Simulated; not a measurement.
# MnGaGe (P4/nmm): equation of state, part 2 of 2

Earlier steps stand in the parts before.

## Step 3: Single point, PBE, collinear spin, ferromagnetic start, 14.73 Å³/atom (volume scaled by 0.96)

File input.yaml:

```yaml
crystal:
  lattice:
    - [3.8926267193, 0.0, 0.0]
    - [0.0, 3.8926267193, 0.0]
    - [0.0, 0.0, 5.8309954233]
  atoms:
    - { symbol: Ge, position: [0.5, 0.0, 0.719053] }
    - { symbol: Ge, position: [0.0, 0.5, 0.280947] }
    - { symbol: Ga, position: [0.5, 0.0, 0.296227] }
    - { symbol: Ga, position: [0.0, 0.5, 0.703773] }
    - { symbol: Mn, position: [0.5, 0.5, 0.0], spin: 4.0 }
    - { symbol: Mn, position: [0.0, 0.0, 0.0], spin: 4.0 }
hamiltonian:
  xc: pbe
  pseudopotentials: { kind: paw }
magnetization:
  spin_polarized: true
kpoints:
  mp_grid: { grid: [7, 7, 5] }
scf:
  occupations: { method: fermi_dirac, width: 0.05 }
output:
  forces: true
  stress: true
  eigenvalues: true
```

Potentials or basis: built-in PAW.

Command:

```bash
dft run input.yaml --threads 2 --pin off --max-ram 5120MiB --backend cpu --events-out ev --progress --plain --runs-dir out
```

What it wrote:

```text
Warning: RAYON_NUM_THREADS=2 ignored (pool sized by the plan → 2); use --threads N
[... 92 lines left out ...]
  k-point 1 ↑: bands = ["-65.9011", "-65.8729", "-34.7627", "-34.7627", "-34.6345", "-34.6345", "-34.6065", "-34.5751", "-10.4222", "-10.4170", "-10.4153", "-10.4107", "-10.3800", "-10.3800", "-10.3725", "-10.3720", "-10.3720", "-10.3673", "-0.8625", "-0.8269", "-0.8019", "-0.7940", "-0.7750", "-0.7750", "-0.7733", "-0.7570", "-0.7457", "-0.7457", "1.7650", "4.2446", "8.0957", "8.8415", "10.2736", "10.2736", "11.2321", "11.3999", "11.8372", "11.8372", "12.3854", "12.7849", "12.8654", "12.8654", "13.3284", "14.6473", "14.6624", "16.1208", "16.1208", "17.5053", "17.7924", "18.6900", "19.3906", "20.0673", "20.0673", "21.1318", "21.1318", "23.6975"]
  k-point 2 ↑: bands = ["-65.9011", "-65.8729", "-34.7627", "-34.7627", "-34.6345", "-34.6345", "-34.6065", "-34.5752", "-10.4206", "-10.4186", "-10.4147", "-10.4113", "-10.3801", "-10.3801", "-10.3719", "-10.3719", "-10.3719", "-10.3673", "-0.8513", "-0.8213", "-0.8074", "-0.7916", "-0.7757", "-0.7752", "-0.7752", "-0.7638", "-0.7454", "-0.7454", "2.2550", "3.2116", "8.3808", "10.0593", "10.0593", "10.0999", "10.8255", "11.4002", "11.9864", "12.4115", "12.4115", "12.8468", "12.9702", "12.9702", "13.3283", "14.6624", "15.0487", "15.0487", "15.7253", "16.0149", "17.4170", "18.2797", "19.4728", "21.2468", "21.2468", "22.1689", "22.1689", "22.6193"]
  k-point 29 ↓: bands = ["-63.7572", "-63.7557", "-32.6940", "-32.6871", "-32.5282", "-32.5212", "-32.5197", "-32.5180", "-10.4354", "-10.4353", "-10.4169", "-10.4168", "-10.3925", "-10.3921", "-10.3849", "-10.3845", "-10.3784", "-10.3782", "-0.8924", "-0.8922", "-0.7889", "-0.7877", "-0.7686", "-0.7680", "-0.7663", "-0.7646", "-0.7594", "-0.7561", "5.1338", "5.4162", "7.3329", "7.7182", "8.7916", "9.4679", "9.6168", "10.1689", "12.0111", "12.1056", "12.9766", "13.1000", "14.6110", "14.7680", "15.1746", "15.2090", "16.1245", "16.2257", "16.8721", "17.1380", "18.9274", "19.6695", "19.7240", "20.5380", "22.4161", "22.7524", "23.3998", "24.1786"]
```

It took 9.8 s on 2 threads of INTEL XEON PLATINUM 8581C at 2.30GHz (Emerald Rapids), shared host; peak memory 0.59 GiB.

Results:

```yaml
Free_energy: -23954.2845 eV
Pressure: 3.4 GPa
Largest_force: 0.232 eV/Å
Band_gap_on_the_k_mesh: none (metal or under the smearing width)
Net_moment: 3.79 μB per cell
Absolute_moment: 4.35 μB per cell
Site_moments: Ge -0.05; Ga -0.02; Mn +1.94 μB
```

## Step 4: Single point, PBE, collinear spin, ferromagnetic start, 15.03 Å³/atom (volume scaled by 0.98)

input.yaml: that of step 3 with these lines changed.

```diff
@@ -2,5 +2,5 @@
   lattice:
-    - [3.8926267193, 0.0, 0.0]
-    - [0.0, 3.8926267193, 0.0]
-    - [0.0, 0.0, 5.8309954233]
+    - [3.9194732691, 0.0, 0.0]
+    - [0.0, 3.9194732691, 0.0]
+    - [0.0, 0.0, 5.8712104557]
   atoms:
```

Command:

```bash
dft run input.yaml --threads 2 --pin off --max-ram 5120MiB --backend cpu --events-out ev --progress --plain --runs-dir out
```

Wall time 9.4 s (2 threads of INTEL XEON PLATINUM 8581C at 2.30GHz (Emerald Rapids), shared host); peak memory 0.61 GiB.

The run converged. Its results:

| Property | Result |
| --- | --- |
| Free energy | -23954.3106 eV |
| Pressure | 1.2 GPa |
| Largest force | 0.190 eV/Å |
| Band gap on the k mesh | none (metal or under the smearing width) |
| Net moment | 4.01 μB per cell |
| Absolute moment | 4.61 μB per cell |
| Site moments | Ge -0.05; Ga -0.03; Mn +2.06 μB |

## Step 5: Single point, PBE, collinear spin, ferromagnetic start, 15.34 Å³/atom

input.yaml: that of step 4 with these lines changed.

```diff
@@ -2,5 +2,5 @@
   lattice:
-    - [3.9194732691, 0.0, 0.0]
-    - [0.0, 3.9194732691, 0.0]
-    - [0.0, 0.0, 5.8712104557]
+    - [3.945957, 0.0, 0.0]
+    - [0.0, 3.945957, 0.0]
+    - [0.0, 0.0, 5.910882]
   atoms:
```

Command:

```bash
dft run input.yaml --threads 2 --pin off --max-ram 5120MiB --backend cpu --events-out ev --progress --plain --runs-dir out
```

Wall time 9.5 s (2 threads of INTEL XEON PLATINUM 8581C at 2.30GHz (Emerald Rapids), shared host); peak memory 0.62 GiB.

The run converged. Its results:

```
Free energy            : -23954.3125 eV
Pressure               : -0.8 GPa
Largest force          : 0.178 eV/Å
Band gap on the k mesh : none (metal or under the smearing width)
Net moment             : 4.18 μB per cell
Absolute moment        : 4.83 μB per cell
Site moments           : Ge -0.06; Ga -0.03; Mn +2.16 μB
```

## Step 6: Single point, PBE, collinear spin, ferromagnetic start, 15.65 Å³/atom (volume scaled by 1.02)

input.yaml: that of step 5 with these lines changed.

```diff
@@ -2,5 +2,5 @@
   lattice:
-    - [3.945957, 0.0, 0.0]
-    - [0.0, 3.945957, 0.0]
-    - [0.0, 0.0, 5.910882]
+    - [3.9720899271, 0.0, 0.0]
+    - [0.0, 3.9720899271, 0.0]
+    - [0.0, 0.0, 5.9500280547]
   atoms:
```

Potentials or basis: built-in PAW.

Command:

```bash
dft run input.yaml --threads 2 --pin off --max-ram 5120MiB --backend cpu --events-out ev --progress --plain --runs-dir out
```

It took 9.1 s on 2 threads of INTEL XEON PLATINUM 8581C at 2.30GHz (Emerald Rapids), shared host; peak memory 0.62 GiB.

Results (log left out):

```yaml
Free_energy: -23954.2926 eV
Pressure: -2.6 GPa
Largest_force: 0.188 eV/Å
Band_gap_on_the_k_mesh: none (metal or under the smearing width)
Net_moment: 4.31 μB per cell
Absolute_moment: 5.01 μB per cell
Site_moments: Ge -0.06; Ga -0.03; Mn +2.24 μB
```

## Step 7: Single point, PBE, collinear spin, ferromagnetic start, 15.95 Å³/atom (volume scaled by 1.04)

input.yaml: that of step 6 with these lines changed.

```diff
@@ -2,5 +2,5 @@
   lattice:
-    - [3.9720899271, 0.0, 0.0]
-    - [0.0, 3.9720899271, 0.0]
-    - [0.0, 0.0, 5.9500280547]
+    - [3.9978834416, 0.0, 0.0]
+    - [0.0, 3.9978834416, 0.0]
+    - [0.0, 0.0, 5.9886656832]
   atoms:
@@ -25 +25,5 @@
   eigenvalues: true
+  write_density: true
+  write_potential: true
+  elf: true
+  volumetric_format: npy
```

Command:

```bash
dft run input.yaml --threads 2 --pin off --max-ram 5120MiB --backend cpu --events-out ev --progress --plain --runs-dir out
```

It took 11 s on 2 threads of INTEL XEON PLATINUM 8581C at 2.30GHz (Emerald Rapids), shared host; peak memory 0.64 GiB.

The run converged. Its results:

```
Free energy            : -23954.2531 eV
Pressure               : -4.2 GPa
Largest force          : 0.206 eV/Å
Band gap on the k mesh : none (metal or under the smearing width)
Net moment             : 4.41 μB per cell
Absolute moment        : 5.19 μB per cell
Site moments           : Ge -0.07; Ga -0.03; Mn +2.31 μB
```

## Step 8: Single point, PBE, collinear spin, ferromagnetic start, 16.26 Å³/atom (volume scaled by 1.06)

input.yaml: that of step 7 with these lines changed.

```diff
@@ -2,5 +2,5 @@
   lattice:
-    - [3.9978834416, 0.0, 0.0]
-    - [0.0, 3.9978834416, 0.0]
-    - [0.0, 0.0, 5.9886656832]
+    - [4.0233483539, 0.0, 0.0]
+    - [0.0, 4.0233483539, 0.0]
+    - [0.0, 0.0, 6.026811079]
   atoms:
@@ -25,5 +25 @@
   eigenvalues: true
-  write_density: true
-  write_potential: true
-  elf: true
-  volumetric_format: npy
```

Command:

```bash
dft run input.yaml --threads 2 --pin off --max-ram 5120MiB --backend cpu --events-out ev --progress --plain --runs-dir out
```

It took 9 s on 2 threads of INTEL XEON PLATINUM 8581C at 2.30GHz (Emerald Rapids), shared host; peak memory 0.63 GiB.

It converged, with:

| Item | Value |
| --- | --- |
| Free energy | -23954.1963 eV |
| Pressure | -5.6 GPa |
| Largest force | 0.226 eV/Å |
| Band gap on the k mesh | none (metal or under the smearing width) |
| Net moment | 4.52 μB per cell |
| Absolute moment | 5.36 μB per cell |
| Site moments | Ge -0.07; Ga -0.04; Mn +2.38 μB |

## Step 9: Equation of state, PBE, collinear spin, ferromagnetic start

Potentials or basis: built-in PAW.

This step only gathers the single runs of the series.

What came out:

* Equilibrium volume: 15.21 Å³/atom
* Bulk modulus at fixed shape and positions: 98 GPa
* Pressure derivative of the bulk modulus: 4.3

Energy against volume, from the lowest point:
| volume (Å³/atom) | energy (meV/atom) |
| --- | --- |
| 14.419 | 13.47 |
| 14.726 | 4.67 |
| 15.033 | 0.32 |
| 15.339 | 0.00 |
| 15.646 | 3.31 |
| 15.953 | 9.90 |
| 16.260 | 19.36 |

Caveat: the cell was scaled at fixed shape and fractional positions, which overstates the stiffness of a crystal with free parameters, most of all of layers and chains.
